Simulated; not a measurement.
**Point defect: Ge on a Hf site in HfO$_{2}$**

Computed with DFT PBE, scalar-relativistic, plane waves, PAW. (420 eV cutoff, 2×2×2 k-mesh, shifted by half a step, Gaussian smearing of 0.01 eV, no spin polarisation)

Host crystal, relaxed:

```
Hf O
1.0
     5.16089    0.00000   -0.00537
     0.00000    5.21222    0.00000
    -0.89312    0.00000    5.27674
Hf O
4 8
Direct
  0.27573 0.45707 0.70837
  0.72427 0.95707 0.79163
  0.72427 0.54293 0.29163
  0.27573 0.04293 0.20837
  0.44918 0.74278 0.97666
  0.55082 0.24278 0.52334
  0.55082 0.25722 0.02334
  0.44918 0.75722 0.47666
  0.06713 0.32867 0.34840
  0.93287 0.82867 0.15160
  0.93287 0.67133 0.65160
  0.06713 0.17133 0.84840
```

Supercell of 24 atoms, rows in host cell vectors: -1 0 -1; 1 1 0; 1 -1 0. Atoms relax at the host's cell from a start displaced at random by 0.05 Å near the defect, so other minima may exist. The cell is small, so energies carry finite-size errors of tenths of an eV. The host's Kohn–Sham gap is 4.04 eV. Atoms are taken from and returned to the elements' standard states.

Spin-orbit coupling is left out, which matters for the bands and energies of heavy elements.

Defect: Ge on a Hf site set at (0.276, 0.457, 0.708) of the host cell. Before relaxation its nearest neighbours are 1 O at 2.05 Å, 1 O at 2.07 Å, 1 O at 2.15 Å, 1 O at 2.16 Å, 1 O at 2.17 Å, 2 O at 2.27 Å.

| charge | E_f at the valence band top (eV) | moment (μB) | largest move (Å) | atoms near the site |
| --- | --- | --- | --- | --- |
| 0 | 6.64 | 0.00 | 0.40 | 1 O at 1.87 Å, 1 O at 1.88 Å, 2 O at 1.95 Å, 1 O at 2.00 Å, 1 O at 2.40 Å, 1 O at 2.83 Å |

Run times: 5 of the runs behind this (inputs of 2 to 24 atoms) needed 1.4 to 92 s of wall time each (median 16 s), on 1 to 4 threads of Arm Neoverse V1 or Intel Xeon Platinum 8259CL (Skylake/Cascade Lake), where recorded. Among them: PBE single point, 7.7 s on 4 threads; PBE relaxation, 92 s on 4 threads. Each time covers all that its run computed. Some machines were shared, so the times are rough. The program was a development build.
